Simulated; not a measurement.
Runs of the program on YSb. Symmetry: Fm-3m, No. 225, cubic system. Conventional cell: a = 6.190 Å, b = 6.190 Å, c = 6.190 Å, α = 90.00°, β = 90.00°, γ = 90.00°. Sb (site symmetry m-3m) is surrounded by 6 Y at 3.10 Å. Y (site symmetry m-3m) has 6 Sb at 3.10 Å as nearest neighbours.

```csv
level,gap on the mesh (eV),pressure (GPa),relaxed volume (Å³/atom)
PBE+D3(BJ),none,0.0,(a)
PBE,none,0.0,29.87
PBE+D3(BJ)-ATM,none,0.0,28.86
PBE+D4,none,0.0,28.86
```

Alike in all rows: task relaxation of cell and atoms; potentials or basis built-in PAW; no spin polarisation; cell relaxed; k mesh 8 × 8 × 8; cutoff (eV) 420; smearing fermi-dirac 0.05 eV.

Estimate the missing entries.

(a) 28.73.

Caveats: the plane-wave basis is chosen anew once the cell has moved, so the energies of steps on either side of that aren't comparable; pairwise dispersion overbinds metals, which lowers pressure and volume (some runs).

A k mesh can miss the band edges, and the runs leave out spin-orbit coupling on Sb, Y.

A gap of «none» marks a metal or a gap under the smearing width.

Time and hardware: 4 timed runs behind this (inputs of 2 atoms) took 4.1 to 5.3 s of wall time each, on 2 threads of Arm Neoverse V1. For example: PBE cell relaxation, 4.1 s; PBE+D4 cell relaxation, 5.3 s; PBE+D3(BJ) cell relaxation, 5.3 s. This isn't a like-for-like benchmark. The hosts were shared with other jobs. The program was a development build.
